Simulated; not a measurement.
Runs of the program on Ni. The structure is cubic, space group Im-3m (No. 229). The conventional cell has a = 2.767 Å, b = 2.767 Å, c = 2.767 Å, α = 90.00°, β = 90.00°, γ = 90.00°. Around Ni (site symmetry m-3m) lie 8 Ni at 2.40 Å. This isn't the form of Ni at room conditions, which is fcc.

| task | level | potentials or basis | U | fixed moment (μB) | cutoff (eV) | smearing | hubbard projectors | double counting | driver | points for each segment of the path | other keys | gap on the mesh (eV) | pressure (GPa) | moment (μB) |
| --- | --- | --- | --- | --- | --- | --- | --- | --- | --- | --- | --- | --- | --- | --- |
| ladder of functionals | PBEsol+D4+U | built-in PAW | Ni d U = 4.5 eV | - | 420 | tetrahedron | all-electron-atomic | fll | - | - | - | none | -8.7 | 0.52 |
| density of states | PBE+U | NC | Ni d U = 3 eV | - | 1400 | fermi-dirac 0.01 eV | ortho-atomic (the default) | fll (the default) | chain | - | - | none | 8.5 | 0.63 |
| ladder of functionals | PBEsol+D4+U | built-in PAW | Ni d U = 4.5 eV | - | 420 | tetrahedron | all-electron-atomic | fll | chain | - | - | none | -8.7 | 0.52 |
| band structure | r2SCAN+D4+U | built-in PAW accurate | Ni d U = 3.5 eV | 2 | 1080 | fermi-dirac 0.1 eV | all-electron-ortho-atomic | fll (the default) | chain | 14 | basis.ecutrho_ratio = 4; scf.mixing.algorithm = msr1; … | - | 53.2 | 2.00 |
| density of states | revPBE+d4+U | as the typed override names | Ni d U = 1 eV | - | 1333 | methfessel-paxton 0.1 eV | all-electron-ortho-atomic | fll (the default) | chain | - | hamiltonian.pseudopotentials = kind nc, accuracy standard; … | none | 0.7 | (a) |

Alike in all rows: spin collinear, ferromagnetic start; cell as given; k mesh 13 × 13 × 13.

Q: Estimate the missing entries.

A: (a) 0.59.

Caveats: the magnetic or orbital state may not be the lowest; the U is typed as a test and isn't derived for this compound; pairwise dispersion overbinds metals, which lowers pressure and volume (some runs); with tetrahedron occupations forces and stress needn't match the slope of the energy (some runs); the PAW data sets come from PBE, with cores solved anew for the run's functional, which leaves a small shift of forces and pressure (some runs); the pressure on the cell as given is tens of GPa (some runs); the PAW data sets were made with another functional, which shifts forces and pressure a little (some runs).

A gap of «none» marks a metal or a gap under the smearing width.

Cost: 5 timed runs behind this took 3.6 to 85 s of wall time each (median 9 s), on 2 threads of Arm Neoverse V1. Of these: r2SCAN+D4+U band structure, 85 s. The hosts were shared, so the times are rough. The program was a development build.
